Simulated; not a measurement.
**SrAlSiH: where the heat goes in a short trajectory**

These are results of an electronic-structure code, DFT PBEsol, scalar-relativistic, plane waves, PAW, not measurements. Settings: plane waves to 420 eV, k-mesh 2×2×2 (shifted by 0.5, 0.5, 0.5 steps), Fermi–Dirac smearing 0.16 eV. The mesh is coarse. No spin polarisation.

16 atoms start on the lattice sites below (V = 326.1 Å³, 1.06 times the source cell's; static pressure -4.61 GPa, largest force component 0.11 eV/Å) with velocities drawn for 1800 K; Nosé–Hoover thermostat aiming at the same temperature, at which the real crystal may have melted, fixed cell, 83 steps of 0.5 fs.

```
CELL_PARAMETERS angstrom
4.31234 0.00000 -5.06216
4.31234 0.00000 5.06216
0.00000 -7.46919 0.00000
ATOMIC_POSITIONS crystal
Sr 0.74991 0.75009 0.50000
Sr 0.49991 0.50009 0.00000
Sr 0.24991 0.25009 0.50000
Sr 0.99991 0.00009 0.00000
Al 0.26979 0.73021 0.33333
Al 0.01979 0.48021 0.83333
Al 0.76979 0.23021 0.33333
Al 0.51979 0.98021 0.83333
Si 0.97263 0.52737 0.16667
Si 0.72263 0.27737 0.66667
Si 0.47263 0.02737 0.16667
Si 0.22263 0.77737 0.66667
H 0.44617 0.55383 0.33333
H 0.19617 0.30383 0.83333
H 0.94617 0.05383 0.33333
H 0.69617 0.80383 0.83333
```

```csv
t (fs),T (K),kinetic energy (meV/atom),potential energy over the first frame (meV/atom),P with the kinetic part (GPa)
0.0,1800,218.1,0.0,-3.39
3.0,1656,200.6,17.5,-3.37
6.0,1347,163.2,55.0,-3.21
9.0,1108,134.3,84.1,-3.07
12.0,1040,126.1,92.4,-2.91
15.0,1084,131.4,87.4,-2.63
18.0,1134,137.5,81.6,-2.21
21.0,1090,132.1,87.5,-1.84
24.0,1108,134.3,85.8,-1.93
27.0,1112,134.8,86.0,-2.34
30.0,953,115.5,106.1,-2.62
33.0,806,97.7,124.6,-2.76
36.0,805,97.5,125.4,-2.84
39.0,846,102.5,121.4,-2.75
```

T counts 3N − 3 degrees of freedom. Means over every step of the second half, not only the rows shown: T = 946 K, kinetic energy 114.6 meV/atom, potential energy 107.3 meV/atom, P = -2.48 GPa.

Does the potential energy follow equipartition for harmonic vibrations?

In a harmonic crystal each vibration holds as much potential as kinetic energy on average, here 114.6 meV/atom. The run has 107.3, a ratio of 0.94. That is near one, as for a crystal vibrating about its sites. So short a run gives a rough mean. T is still well under the temperature that the thermostat aims for. Electronic entropy is part of the potential energy at this smearing.

Split the rise of pressure into the kinetic part and the rest. Can a thermal Grüneisen parameter be estimated?

The program counts the kinetic part as N k_B T/V = 0.64 GPa. The pressure lies 2.13 GPa over the static one in all, so the forces add 1.49 GPa. For a harmonic mode with ω ∝ V^(−γ) and an amplitude that scales with the cell, the forces add (2γ − 2/3)U/V, which needs no equipartition; when U equals the kinetic energy K, this and the kinetic part 2K/(3V) sum to the Mie–Grüneisen γE_th/V. With U = N × 107.3 meV, γ = 1/3 + V ΔP_forces/(2U) = 1.22, for harmonic vibrations a mean over the modes weighted by their potential energy, for uniform scaling of the cell (in a layered or otherwise anisotropic crystal this differs from γ under hydrostatic pressure). Most solids fall between 1 and 3, and tetrahedral, framework and layered ones often lower; anharmonic motion and pressure swings in a cell of 16 atoms make this value uncertain by tenths or more. The mean pressure differs by 0.5 GPa between the two halves of this window, worth 0.3 in γ, so slow motion isn't averaged out and the value is a rough guess.

Wall times with 16 atoms in the input: PBEsol single point, 1.2 s; PBEsol dynamics run, 66 s. They ran on 4 threads (processor not recorded). Launch command: `dft run input.yaml --threads 4 --pin off --max-ram 5120MiB --backend cpu --events-out ev --progress --plain --runs-dir out`. This isn't a like-for-like benchmark. The program was a development build.
